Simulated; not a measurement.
Crystal: Cr.

```
CELL_PARAMETERS angstrom
-1.48445 1.48445 1.48445
1.48445 -1.48445 1.48445
1.48445 1.48445 -1.48445
ATOMIC_POSITIONS crystal
Cr 0.00000 0.00000 0.00000
```

Base run:

```yaml
Program: an electronic-structure code
Functional: PBEsol
Potentials_or_basis: all-electron LAPW, scalar-relativistic
Cutoff: 281 eV (chosen from the basis error)
Basis_error_allowed: 0.001 eV/atom
k_mesh: 12 × 12 × 12
Occupations: fermi-dirac, width 0.05 eV
Spin: collinear spin, ferromagnetic start
Starting_moments: "[3.0] μB"
Hubbard_terms: Cr d U = 4 eV
```

Its results: band gap on the k mesh none (metal or under the smearing width); pressure 70.3 GPa; net moment 4.45 μB per cell; site moments Cr +4.12 μB.

The run is repeated on the same cell with these changes: hubbard terms from Cr d U = 4 eV to Cr d U = 8 eV. What comes out?

Band gap on the k mesh none (metal or under the smearing width); pressure 92.6 GPa; net moment 4.86 μB per cell; site moments Cr +4.46 μB.

Caveats: the magnetic state may not be the lowest; the pressure on the cell as given is tens of GPa; U is the effective U less J, on atomic orbitals that reach past the spheres; the U is typed as a test and isn't derived for this compound.

Cost: of two timed runs behind this, the shorter needed 13 s of wall time and the longer 16 s, on 2 threads of Arm Neoverse V2. Launch command: `dft run input.yaml --threads 2 --pin off --max-ram 6144MiB --backend cpu --events-out ev --progress --plain --runs-dir out`. The hosts were shared, and the program was a development build.
